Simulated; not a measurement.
Relaxed bulk InSe:

Space group C2/m (No. 12). a = 11.893 Å, b = 4.139 Å, c = 4.497 Å, α = 90.00°, β = 110.79°, γ = 90.00°
```
atom site symmetry x y z
  In    4i m  0.3849  0.5000  0.0193
  Se    4i m  0.1529  0.5000  0.6335
```

Miller indices refer to the conventional cell of C2/m (No. 12), a = 11.893 Å, b = 4.139 Å, c = 4.497 Å, α = 90.00°, β = 110.79°, γ = 90.00°. The bulk's gap is 0.52 eV.

The (201) slab of 14 planes, 10.4 Å thick with 15 Å of vacuum as cut; outer planes In (top) and In (bottom).

These are results of DFT PBE+D3(BJ), scalar-relativistic, plane waves, PAW, not measurements. Settings: cutoff 420 eV, Γ-centred mesh 9×4×1 on the computed 14-atom cell, Gaussian smearing of 0.05 eV; no spin polarisation. A dipole correction removes the field between periodic images along c.

The slab isn't stoichiometric (In4Se3), so its surface energy depends on the chemical potentials and isn't given. This cut of an insulator is polar or leaves open shells, so the slab is metallic here; real surfaces compensate by reconstruction or adsorbates. The slab's middle planes relax by over 3 % too, so it holds no bulk-like region. Relaxation also shears the slab as a whole, so part of the moves and of the energy gained belongs to the bulk, not to the surface.

Results for the relaxed slab:

```yaml
Gap_of_the_slab_on_the_mesh: none (metal or semimetal)
Work_function: 3.87 eV
```

Relaxation lowers the energy by 0.170 J/m² a face; the largest move is 1.462 Å.

```csv
plane (bottom to top),atoms,"spacing to next, bulk (Å)",relaxed (Å),change (%)
1,In,1.674,1.431,-14.5
2,In,0.435,0.544,+24.9
3,Se,0.351,0.163,-53.4
4,Se,0.435,1.113,+155.6
5,In,1.674,0.723,-56.8
6,In,0.435,0.749,+72.0
7,Se,0.351,0.524,+49.4
8,Se,0.435,0.749,+72.0
9,In,1.674,0.723,-56.8
10,In,0.435,1.113,+155.6
11,Se,0.351,0.163,-53.4
12,Se,0.435,0.544,+24.9
13,In,1.674,1.431,-14.5
14,In,,,
```

Gaps are read on the k points sampled, so a band crossing between them can be missed.

The reference crystal is a form of InSe, which isn't its usual structure.

Wall time of the runs, where recorded: PBE+D3(BJ) single point (14 atoms), 2.6 min on 2 threads of Intel Xeon at 2.7 GHz; PBE+D3(BJ) cell relaxation (4 atoms), 5.2 min on one thread of Intel Xeon at 2.5 GHz (Skylake/Cascade Lake); PBE+D3(BJ) relaxation (14 atoms), 36 min on 2 threads of Intel Xeon at 2.7 GHz. Launch command of the longest: `dft run input.yaml --threads 2 --pin off --max-ram 5120MiB --backend cpu --events-out ev --progress --plain --runs-dir out`. This isn't a like-for-like benchmark. The hosts were shared, so the times are rough. The program was a development build.
